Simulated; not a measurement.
# Ga (I4/mmm): notebook

The runs below take Ga through band structure, with BLYP, r2SCAN.

Program: an electronic-structure code. These are calculated values, not measurements. Logs are shortened: lines on timing, memory, paths and dates and some standing lists are left out, and cuts for length are marked.

**1. The structure**

The structure is tetragonal, space group I4/mmm (No. 139). The conventional cell has a = 2.769 Å, b = 2.769 Å, c = 4.622 Å, α = 90.00°, β = 90.00°, γ = 90.00°. Ga (site symmetry 4/mmm) is surrounded by 12 Ga at 2.77 to 3.03 Å.

This isn't the form of Ga at room conditions, which is orthorhombic.

**2. Band structure, BLYP**

The input, input.yaml:

```yaml
crystal:
  lattice:
    - [-1.3843987196, 1.3843987196, 2.3112238365]
    - [1.3843987196, -1.3843987196, 2.3112238365]
    - [1.3843987196, 1.3843987196, -2.3112238365]
  atoms:
    - { symbol: Ga, position: [0.0, 0.0, 0.0] }
hamiltonian:
  xc: blyp
  pseudopotentials: { kind: paw }
kpoints:
  mp_grid: { grid: [13, 13, 13] }
  band_path:
    path:
      - [[0.0, 0.0, 0.0], [0.0, 0.0, 0.5], [-0.1793941871, 0.1793941871, 0.5], [-0.3396970935, 0.3396970935, 0.3396970935], [0.0, 0.0, 0.0], [0.5, 0.5, -0.5], [0.3396970935, 0.6603029065, -0.3396970935], [0.0, 0.5, 0.0], [0.25, 0.25, 0.25], [0.5, 0.5, -0.1793941871], [0.5, 0.5, -0.5]]
      - [[0.0, 0.0, 0.5], [0.25, 0.25, 0.25]]
    npoints: 14
scf:
  occupations: { method: fermi_dirac, width: 0.05 }
  n_extra_bands: 6
output:
  forces: true
  stress: true
  eigenvalues: true
  fatbands: false
  write_density: true
  write_potential: true
  elf: true
  volumetric_format: npy
```

Potentials or basis: built-in PAW.

Run with:

```
dft run input.yaml --threads 2 --pin off --max-ram 5632MiB --backend cpu --events-out ev --progress --plain --runs-dir out
```

Log:

```text
Warning: RAYON_NUM_THREADS=2 ignored (pool sized by the plan → 2); use --threads N
scf.n_extra_bands = 6 over 7 filled bands (N_el = 13.0): the run solves 13 bands
Engine: dft, aarch64-unknown-linux-gnu
Pseudopotentials: kind: paw
Pseudopotential: Ga, paw, valence charge 13, recommended cutoff 420 eV (normal), Ga.paw
Functional definition: BLYP
  parameter beta = 0.0042
  parameter a = 0.04918
  parameter b = 0.132
  parameter c = 0.2533
  parameter d = 0.349
  exchange = b88_x(beta = beta)
  correlation = lyp_c(a = a, b = b, c = c, d = d)
Crystal: 1 atoms, lattice volume = 17.718 Å³
Basis set: ecut = 420 eV, 331 PW (Γ), exchange–correlation on 48×48×48 points (8 copies of the dense FFT grid, shifted against one another)
Bands: 13, of which v1, the nominal top of the filled ones, is band 7 counted from 1 (6 counted from 0)
Symmetry: 16 space group operations
Space group: I4/mmm (ITA 139), of the structure as read, at distance tolerance 2.6e-5 Å
k-points: 196 of 2197
Non-local potential: Ga, projectors of the file, l = 0: 2, l = 1: 2, l = 2: 3, l = 3: 1
PAW form: soft (Blöchl's): semilocal exchange-correlation on the pseudo side does not see the compensation charge
PAW frozen core: Ga, regenerated for the run's functional, and the local potential with it (the file was generated under x = pbe(κ = 0.804, μ = 0.2195149727645171), c = pbe(β = 0.06672455060314922))
PAW one-centre angular grid: Ga, 590 points (default); XC on 64 Gauss nodes
Initial density: superposition of atomic densities (neutral atoms: chi_scale 0, normalization atom), corrected by the library's trained network
Initial wavefunctions: pseudopotential atomic-orbital guess
Functional: x = b88, c = lyp
SCF iter   1: F=—  HF=-3792.678231 eV  |F-HF|=—  |Δ(HF+E_count)|=         —  Δρ=8.47e-3  dr2=7.48e-3  ethr=1.77e-3  ⟨swp⟩=5.1  Hψ=14746  notcnv=0  defer=4
preconditioner: auto → none  [metal: Δε(μ)=0.030 eV  Ē_g=25.809 eV  σ=0.050 eV  W_gap=0.15  n_scr=0 (ndim 8)  ℏωp=31.8 eV  f_vac=0.000  D(μ)=0.45/eV (n_scr^D=0)]
SCF iter   2: F=—  HF=-3792.677261 eV  |F-HF|=—  |Δ(HF+E_count)|=   9.70e-4  Δρ=4.89e-3  dr2=1.72e-3  ethr=5.75e-5  ⟨swp⟩=1.2  Hψ=4156  notcnv=0  defer=139
SCF iter   3: F=—  HF=-3792.677572 eV  |F-HF|=—  |Δ(HF+E_count)|=   3.11e-4  Δρ=1.76e-3  dr2=3.31e-4  ethr=1.33e-5  ⟨swp⟩=2.0  Hψ=4439  notcnv=0  defer=139
SCF iter   4: F=—  HF=-3792.677178 eV  |F-HF|=—  |Δ(HF+E_count)|=   3.94e-4  Δρ=1.31e-4  dr2=1.68e-6  ethr=2.54e-6  ⟨swp⟩=2.0  Hψ=3496  notcnv=0  defer=139
SCF iter   5: F=—  HF=-3792.677176 eV  |F-HF|=—  |Δ(HF+E_count)|=   2.27e-6  Δρ=1.30e-4  dr2=1.53e-6  ethr=1.29e-8  ⟨swp⟩=2.2  Hψ=3623  notcnv=0  defer=139
SCF iter   6: F=-3792.677175 eV  HF=-3792.677175 eV  |F-HF|=7.88e-8  |Δ(HF+E_count)|=   8.41e-7  Δρ=2.41e-5  dr2=5.11e-8  ethr=7.69e-10  ⟨swp⟩=8.3  Hψ=14807  notcnv=0
SCF 1 converged in 6 iterations: F = -3792.677175 eV  dr2 = 5.11e-8
NSCF: frozen V_eff on 156 k-points
SCF converged after 6 iterations
Free energy (F): -3792.677175 eV
Harris-Foulkes:  -3792.677175 eV  (|F-HF|=7.88e-8)
Internal energy: -3792.673508 eV  (E = F + TS)
E sigma→0 (E₀):  -3792.675341 eV
Entropy (-TS):   -0.003667 eV (-3.667 meV/atom)
Fermi energy:    10.968745 eV
--- Per-component energies (eV) ---
  E_band       = -20.822368
  E_kinetic    = 116.112157
  E_local      = -1735.426496  (includes V_loc(G=0)·N_el)
  E_nonlocal   = 417.065939
  E_hartree    = 820.895867
  E_xc         = -69.046970
  E_vxc        = -57.484330  (∫ρ·V_xc dr)
  E_paw        = -1995.505360  (= ΣΔE_a)
  E_vpaw       = -402.894076  (= ΣTr[D̂ρ^β])
  E_aug_tail   = -0.000096  (compensation charges beyond the density's cutoff)
  E_ewald      = -1346.784685
  E_core_change = 0.016136  (= ΣΔE_core)
  E_smearing   = -0.003667  (= −TS)
  E_closure    = 0.000000  (closes the sum)
  Σ components = -3792.677175   (vs F -3792.677175, Δ=0.00e0)
--- Forces (eV/Å), atoms counted from 1 ---
  atom   1  Ga    -0.00000000     0.00000000     0.00000000
  max |Σ_I F_I| component: 1.11e-31 eV/Å
--- Stress (GPa, compression-positive) ---
        9.542042      -0.000000      -0.000000
       -0.000000       9.542042       0.000000
       -0.000000      -0.000000       9.747196
  P = ⅓ Tr σ = 9.6104 GPa (96.104 kbar)
--- Band table (eV; the first three rows and the last of 196) ---
  k-point 0: bands = ["-4.2175", "-4.0613", "-4.0242", "-4.0242", "-3.8584", "-0.4798", "23.3577", "23.7710", "23.7710", "27.2201", "27.9970", "28.3064", "28.3064"]
  k-point 1: bands = ["-4.1914", "-4.0508", "-4.0372", "-4.0173", "-3.8715", "-0.2446", "22.1742", "22.4540", "23.0183", "25.6034", "28.1712", "29.1897", "30.0839"]
  k-point 2: bands = ["-4.1173", "-4.0735", "-4.0268", "-3.9974", "-3.9089", "0.4669", "19.9135", "20.7029", "21.4649", "23.5179", "28.5493", "28.7359", "31.0270"]
  k-point 195: bands = ["-4.3178", "-4.2209", "-3.8376", "-3.8242", "-3.8174", "6.4871", "7.3494", "16.5819", "18.2531", "22.0226", "23.8816", "42.2418", "42.7608"]
```

Wall time 1.8 s (2 threads of Arm Neoverse V2, shared host); peak memory 0.31 GiB.

Results:

```
Free energy            : -3792.6772 eV
Pressure               : 9.6 GPa
Band gap on the k mesh : none (metal or under the smearing width)
```

Stress tensor (GPa, compression positive):
```
9.54 0.00 0.00
0.00 9.54 0.00
0.00 0.00 9.75
```

Levels at the corners of the path, in eV from the Fermi level:
```csv
point,band 5,band 6,band 7,band 8,band 9,band 10
Γ,-14.83,-11.45,12.39,12.80,12.80,16.25
X,-14.68,-1.88,-1.04,3.71,5.13,8.22
Y,-14.83,-1.57,-0.40,0.65,1.58,14.40
S,-14.83,-3.25,-1.48,-1.30,9.28,12.71
Γ,-14.83,-11.45,12.39,12.80,12.80,16.25
Z,-14.78,-4.58,-3.76,7.16,7.16,10.52
S1,-14.83,-3.25,-1.48,-1.30,9.28,12.71
N,-14.77,-4.97,-4.02,7.81,12.08,12.35
P,-14.68,-0.52,0.03,0.03,2.58,13.66
Y1,-14.83,-1.57,-0.40,0.65,1.58,14.40
Z,-14.78,-4.58,-3.76,7.16,7.16,10.52
X,-14.68,-1.88,-1.04,3.71,5.13,8.22
P,-14.68,-0.52,0.03,0.03,2.58,13.66
```

Caveat: the PAW data sets come from PBE, with cores solved anew for the run's functional, which leaves a small shift of forces and pressure.

**3. Band structure, r2SCAN**

Changes to input.yaml since step 2:

```diff
@@ -8,3 +8,3 @@
 hamiltonian:
-  xc: blyp
+  xc: r2scan
   pseudopotentials: { kind: paw }
@@ -24,6 +24,2 @@
   eigenvalues: true
-  fatbands: false
-  write_density: true
-  write_potential: true
-  elf: true
-  volumetric_format: npy
+  fatbands: true
```

Potentials or basis: built-in PAW.

Run with:

```
dft run input.yaml --threads 2 --pin off --max-ram 5632MiB --backend cpu --events-out ev --progress --plain --runs-dir out
```

Log:

```text
Warning: RAYON_NUM_THREADS=2 ignored (pool sized by the plan → 2); use --threads N
scf.n_extra_bands = 6 over 7 filled bands (N_el = 13.0): the run solves 13 bands
Engine: dft, aarch64-unknown-linux-gnu
Pseudopotentials: kind: paw
Pseudopotential: Ga, paw, valence charge 13, recommended cutoff 500 eV (meta_gga), Ga.paw
Functional definition: r2SCAN
  parameter k0 = 0.174
  parameter k1 = 0.065
  parameter a1 = 4.9479
  exchange = r2scan_x(k0 = k0, k1 = k1, a1 = a1)
  correlation = r2scan_c
Crystal: 1 atoms, lattice volume = 17.718 Å³
Basis set: ecut = 500 eV, 445 PW (Γ), exchange–correlation on 96×96×96 points (64 copies of the dense FFT grid, shifted against one another)
Bands: 13, of which v1, the nominal top of the filled ones, is band 7 counted from 1 (6 counted from 0)
Symmetry: 16 space group operations
Space group: I4/mmm (ITA 139), of the structure as read, at distance tolerance 2.6e-5 Å
k-points: 196 of 2197
Non-local potential: Ga, projectors of the file, l = 0: 2, l = 1: 2, l = 2: 3, l = 3: 1
PAW form: soft (Blöchl's): semilocal exchange-correlation on the pseudo side does not see the compensation charge
PAW frozen core: Ga, regenerated for the run's functional (the file was generated under x = pbe(κ = 0.804, μ = 0.2195149727645171), c = pbe(β = 0.06672455060314922))
PAW one-centre angular grid: Ga, 590 points (default); XC on 160 Gauss nodes
Initial density: superposition of atomic densities (neutral atoms: chi_scale 0, normalization atom), corrected by the library's trained network
Initial wavefunctions: pseudopotential atomic-orbital guess
Functional: x = r2scan, c = r2scan; τ floored in thin density (d = 2e-4 eV/Å³)
SCF iter   1: F=—  HF=-3790.132177 eV  |F-HF|=—  |Δ(HF+E_count)|=         —  Δρ=1.12e-2  dr2=7.76e-3  dr2_τ=5.75e-4  ethr=1.77e-3  ⟨swp⟩=5.1  Hψ=14908  notcnv=0  defer=8
preconditioner: auto → none  [metal: Δε(μ)=0.047 eV  Ē_g=27.021 eV  σ=0.050 eV  W_gap=0.23  n_scr=0 (ndim 8)  ℏωp=31.8 eV  f_vac=0.000  D(μ)=0.32/eV (n_scr^D=0)]
SCF iter   2: F=—  HF=-3790.136759 eV  |F-HF|=—  |Δ(HF+E_count)|=   4.58e-3  Δρ=2.23e-3  dr2=3.38e-4  dr2_τ=1.88e-5  ethr=5.97e-5  ⟨swp⟩=2.2  Hψ=6387  notcnv=0  defer=322
SCF iter   3: F=—  HF=-3790.136946 eV  |F-HF|=—  |Δ(HF+E_count)|=   1.87e-4  Δρ=2.04e-3  dr2=2.10e-4  dr2_τ=2.45e-6  ethr=2.60e-6  ⟨swp⟩=2.0  Hψ=3442  notcnv=0  defer=322
SCF iter   4: F=—  HF=-3790.137127 eV  |F-HF|=—  |Δ(HF+E_count)|=   1.81e-4  Δρ=2.67e-4  dr2=4.02e-6  dr2_τ=7.10e-8  ethr=1.62e-6  ⟨swp⟩=2.0  Hψ=2523  notcnv=0  defer=322
SCF iter   5: F=—  HF=-3790.137132 eV  |F-HF|=—  |Δ(HF+E_count)|=   4.86e-6  Δρ=3.61e-5  dr2=1.32e-7  dr2_τ=1.33e-9  ethr=3.09e-8  ⟨swp⟩=3.0  Hψ=3502  notcnv=0  defer=322
SCF iter   6: F=-3790.137132 eV  HF=-3790.137132 eV  |F-HF|=1.42e-8  |Δ(HF+E_count)|=   2.15e-7  Δρ=7.56e-6  dr2=1.01e-8  dr2_τ=4.09e-11  ethr=7.69e-10  ⟨swp⟩=8.0  Hψ=12152  notcnv=0
SCF 1 converged in 6 iterations: F = -3790.137132 eV  dr2 = 1.01e-8
NSCF: frozen V_eff on 156 k-points
SCF converged after 6 iterations
Free energy (F): -3790.137132 eV
Harris-Foulkes:  -3790.137132 eV  (|F-HF|=1.42e-8)
Internal energy: -3790.134321 eV  (E = F + TS)
E sigma→0 (E₀):  -3790.135726 eV
Entropy (-TS):   -0.002811 eV (-2.811 meV/atom)
Fermi energy:    10.437559 eV
--- Per-component energies (eV) ---
  E_band       = -32.569793
  E_kinetic    = 114.575301
  E_local      = -1741.425731  (includes V_loc(G=0)·N_el)
  E_nonlocal   = 424.464675
  E_hartree    = 822.972591
  E_xc         = -62.615717
  E_vxc        = -60.126786  (∫ρ·V_xc dr)
  E_paw        = -2000.667638  (= ΣΔE_a)
  E_vpaw       = -419.382267  (= ΣTr[D̂ρ^β])
  E_aug_tail   = -0.000047  (compensation charges beyond the density's cutoff)
  E_vtau       = 3.376907  (kinetic-family band-sum trace: ∫τ·v_τ [+ j·A + Jᵃ·Aᵃ] dr)
  E_ewald      = -1346.784685
  E_core_change = -0.653070  (= ΣΔE_core)
  E_smearing   = -0.002811  (= −TS)
  E_closure    = 0.000000  (closes the sum)
  Σ components = -3790.137132   (vs F -3790.137132, Δ=0.00e0)
--- Forces (eV/Å), atoms counted from 1 ---
  atom   1  Ga     0.00000000     0.00000000     0.00000000
  max |Σ_I F_I| component: 4.01e-32 eV/Å
--- Stress (GPa, compression-positive) ---
        0.153152      -0.000000      -0.000000
       -0.000000       0.153152       0.000000
       -0.000000      -0.000000       0.310294
  P = ⅓ Tr σ = 0.2055 GPa (2.055 kbar)
--- Band table (eV; the first three rows and the last of 196) ---
  k-point 0: bands = ["-5.1671", "-5.0069", "-4.9672", "-4.9672", "-4.7925", "-1.6602", "23.9927", "24.2605", "24.2605", "27.2854", "28.0122", "28.4735", "28.4735"]
  k-point 1: bands = ["-5.1401", "-4.9959", "-4.9813", "-4.9601", "-4.8063", "-1.4111", "22.4085", "22.8971", "23.4616", "25.5068", "28.4220", "29.5355", "30.3787"]
  k-point 2: bands = ["-5.0633", "-5.0204", "-4.9709", "-4.9395", "-4.8463", "-0.6573", "19.9600", "20.9130", "21.8461", "23.2717", "28.8268", "29.0910", "31.4050"]
  k-point 195: bands = ["-5.2783", "-5.1839", "-4.7733", "-4.7586", "-4.7501", "5.9746", "6.3936", "16.3483", "18.2160", "21.7932", "24.0241", "43.4258", "44.0276"]
```

fatbands.tsv:

```text
# ik	k_distance	band	e_minus_ef	ga0_l0_4S	ga0_l1_4P	ga0_l2_3D
# fermi_ev = 10.437559
# lock_threshold_ev = 1e-12
# [0, 0, 0] at k_distance = 0.000000
# [0, 0, 0.5] at k_distance = 1.604625
# [-0.1793941871, 0.1793941871, 0.5] at k_distance = 2.180346
# [-0.3396970935, 0.3396970935, 0.3396970935] at k_distance = 2.907892
# [0, 0, 0] at k_distance = 4.449630
# [0.5, 0.5, -0.5] at k_distance = 5.808906
# [0.3396970935, 0.6603029065, -0.3396970935] at k_distance = 6.536452
# [0, 0.5, 0] at k_distance = 7.328686
# [0.25, 0.25, 0.25] at k_distance = 8.463328
# [0.5, 0.5, -0.1793941871] at k_distance = 9.354037
# [0.5, 0.5, -0.5] at k_distance = 10.382941
# [0, 0, 0.5] at k_distance = 10.382941
# [0.25, 0.25, 0.25] at k_distance = 11.062580
# jumps = 141
# n_points = 156
0	0.000000	0	-15.604680	0.000000	0.000000	0.999862
0	0.000000	1	-15.444503	0.000392	0.000000	0.999576
0	0.000000	2	-15.404739	0.000000	0.000000	0.999971
0	0.000000	3	-15.404739	0.000000	0.000000	0.999971
0	0.000000	4	-15.230018	0.000000	0.000000	0.999974
0	0.000000	5	-12.097720	0.993357	0.000000	0.000399
[... 1825 lines left out ...]
140	10.382941	11	35.685963	0.000000	0.011189	0.000000
140	10.382941	12	35.685963	0.000000	0.011189	0.000000

141	10.382941	0	-15.654509	0.000000	0.000000	0.999546
141	10.382941	1	-15.625386	0.004339	0.000000	0.995263
141	10.382941	2	-15.252411	0.000000	0.000000	0.999972
141	10.382941	3	-15.229713	0.000404	0.000000	0.999560
141	10.382941	4	-15.073997	0.000000	0.000000	0.999942
141	10.382941	5	-2.172085	0.000000	0.998373	0.000000
[... 187 lines left out ...]
155	11.062580	11	15.812884	0.000000	0.006010	0.000001
155	11.062580	12	18.505671	0.019337	0.000000	0.000019
```

Run time: 3.9 s. Hardware: 2 threads of Arm Neoverse V2, shared host; peak memory 0.38 GiB.

What came out:

* Free energy: -3790.1371 eV
* Pressure: 0.2 GPa
* Band gap on the k mesh: none (metal or under the smearing width)

Stress tensor (GPa, compression positive):
```
0.15 0.00 0.00
0.00 0.15 0.00
0.00 0.00 0.31
```

Levels at the corners of the path, in eV from the Fermi level:
```
point  band 3  band 4  band 5  band 6  band 7  band 8  band 9  band 10  band 11  band 12
    Γ  -15.40  -15.40  -15.23  -12.10   13.56   13.82   13.82    16.85    17.57    18.04
    X  -15.25  -15.23  -15.07   -2.17   -0.73    3.96    5.49     8.43     8.61    27.52
    Y  -15.29  -15.29  -15.24   -1.21   -0.60    0.51    1.55    15.23    15.77    26.28
    S  -15.39  -15.29  -15.23   -3.06   -1.76   -1.56    9.92    13.21    24.46    25.22
    Γ  -15.40  -15.40  -15.23  -12.10   13.56   13.82   13.82    16.85    17.57    18.04
    Z  -15.19  -15.19  -15.18   -4.57   -4.19    7.64    7.64    10.64    12.26    35.69
   S1  -15.39  -15.29  -15.23   -3.06   -1.76   -1.56    9.92    13.21    24.46    25.22
    N  -15.39  -15.23  -15.18   -5.04   -4.45    8.44   12.48    13.36    17.30    17.76
    P  -15.46  -15.29  -15.07   -0.12   -0.12   -0.03    2.57    14.54    15.81    15.81
   Y1  -15.29  -15.29  -15.24   -1.21   -0.60    0.51    1.55    15.23    15.77    26.28
    Z  -15.19  -15.19  -15.18   -4.57   -4.19    7.64    7.64    10.64    12.26    35.69
    X  -15.25  -15.23  -15.07   -2.17   -0.73    3.96    5.49     8.43     8.61    27.52
    P  -15.46  -15.29  -15.07   -0.12   -0.12   -0.03    2.57    14.54    15.81    15.81
```

Caveat: the PAW data sets come from PBE, with cores solved anew for the run's functional, which leaves a small shift of forces and pressure.

[end of part 1 of 2]
